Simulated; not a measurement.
# Property card for YAlSi

Level of theory: DFT PBE, scalar-relativistic, plane waves, PAW.

Cutoff 420 eV; k points 10×10×6 on the computed 6-atom cell (Γ-centred); Gaussian smearing, width 0.10 eV; no spin polarisation.

The structure is relaxed at this level of theory with its symmetry kept. Whether it is the stable form of this composition wasn't checked.

Symmetry: Cmcm, No. 63, orthorhombic system. The conventional cell has a = 4.005 Å, b = 10.315 Å, c = 5.723 Å, α = 90.00°, β = 90.00°, γ = 90.00°. Y (site symmetry m2m) is surrounded by 5 Si at 2.92 to 3.03 Å and 4 Al at 3.18 Å. Al (site symmetry 2/m) has 4 Si at 2.66 Å and 2 Al at 2.86 Å as nearest neighbours. Around Si (site symmetry m2m) lie 4 Al at 2.66 Å and 5 Y at 2.92 to 3.03 Å.

```
Volume per atom                                                   : 19.70 Å³
Formation energy from the elements' standard states (uncorrected) : -0.640 eV/atom
Kohn–Sham band gap                                                : none (metal)
Density of states at the Fermi level                              : 1.99 states/eV per cell
Löwdin character within 0.5 eV of the Fermi level                 : Y 4d 48 %, Si 3p 27 %, Al 3p 12 %
Bader charges (e)                                                 : Y (2 in the cell) 1.44, Al (2 in the cell) 0.66, Si (2 in the cell) -2.10
```

Cost: 1 run of about 2.3 core-minutes, on Intel Xeon Platinum 8124M (Skylake/Cascade Lake) (shared hosts).